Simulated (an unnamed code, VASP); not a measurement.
ZrN in VASP and in the unnamed code

```
Zr N
1.0
     0.00000    2.30000    2.30000
     2.30000    0.00000    2.30000
     2.30000    2.30000    0.00000
Zr N
1 1
Cartesian
  2.3000 2.3000 2.3000
  0.0000 0.0000 0.0000
```

Alike in both runs: task relaxation of cell and atoms; functional revPBE; k mesh 10 × 10 × 10; occupations fermi-dirac, width 0.05 eV; no spin polarisation.

```csv
,VASP,unnamed code
version,VASP 6.6.1,unnamed code
potentials or method,"VASP PAW PBE potentials, release 64 (Zr_sv, N)",unnamed-code PAW
plane-wave cutoff (eV),600,420
valence electrons in the cell,17,17
```

|  | VASP | unnamed code | unnamed code less VASP |
| --- | --- | --- | --- |
| relaxed volume (Å³/atom) | 12.27 | 12.26 | -0.008 |
| relaxed cell length with the largest relative difference (Å) | 3.262 | 3.261 | -0.0007 |

Caveats: the PAW data sets were made with another functional, which shifts forces and pressure a little (VASP); the plane-wave basis is chosen anew once the cell has moved, so the energies of steps on either side of that aren't comparable (unnamed code); the pressure holds a Pulay correction of +0.3 GPa for the finite cutoff (unnamed code); the PAW data sets come from PBE, with cores solved anew for the run's functional, which leaves a small shift of forces and pressure (unnamed code). revPBE gives volumes clearly too large for solids. Zero-point motion and thermal expansion aren't in these numbers.

How long it took:

- unnamed code: 2.4 s of wall time on 2 threads of an Arm Neoverse V1, started by `dft run input.yaml --threads 2 --pin off --max-ram 5632MiB --backend cpu --events-out ev --progress --plain --runs-dir out`.

Each run was timed once on a host shared with other jobs, which can slow it. The unnamed code's time covers its whole relaxation, of 4 steps. The unnamed code was a development build.
